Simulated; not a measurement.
## Al2O3: opening a crack plane

Al2O3, R-3c, a = 4.759 Å, c = 12.995 Å. The program: r2SCAN, PAW, 500 eV, Γ-centred 6×6×3 mesh on 20 atoms, Gaussian smearing 0.05 eV; no spin polarisation. One cut on (001) per cell of 20 atoms is opened rigidly by x, between planes of Al and O that stand 0.84 Å apart; y is the energy per area (19.615 Å², 1 eV/Å² = 16.02 J/m²).

| x (Å) | y (J/m²) |
| --- | --- |
| 0.00 | 0.000 |
| 0.25 | ? |
| 0.50 | 3.005 |
| 1.00 | 8.394 |
| 1.50 | 12.152 |
| 2.00 | 13.335 |
| 3.00 | 14.045 |
| 4.50 | 14.330 |
| 6.00 | 14.425 |

Fit the universal binding curve y = W[1 − (1 + x/l) e^(−x/l)] to the other rows, give the peak stress, and predict the missing value.

Least squares gives W = 14.5 J/m² and l = 0.508 Å. The stress dy/dx peaks at x = l with W/(e l) = 105.0 GPa, for rigid faces. At x = 0.25: x/l = 0.492, y = 1.273 J/m². The run gave 0.882 J/m², so the fit is 0.391 J/m² too high, within the rms miss on the fitted rows (0.394 J/m²): the form describes this series only roughly.

Cost: 10 runs of about 13 core-minutes in all, on Intel Xeon 6975P-C (Granite Rapids) (shared hosts).

Opening this plane costs so much because it severs strong, largely ionic Al–O bonds and leaves one Al-rich and one O-rich face, both polar. The familiar low-energy basal termination comes from dividing the Al double layer evenly, so W is not the work of cleavage along the easiest basal cut.

The misfit is systematic: the computed curve starts softer than the fit and then climbs more steeply. Geometry probably contributes, since bonds between such closely spaced planes lie strongly aslant, and a small normal opening lengthens them little at first. The mean slope between 0.50 and 1.00 Å already exceeds the fitted maximum of 105.0 GPa, so the fit understates the peak rigid-separation stress of this series. The slow rise still visible beyond 3.00 Å suggests residual electrostatic attraction between the polar faces, which a short-ranged exponential form cannot follow. Neither W nor the peak stress should be read as the fracture resistance of real alumina, where cracks can choose less costly planes and start from flaws.
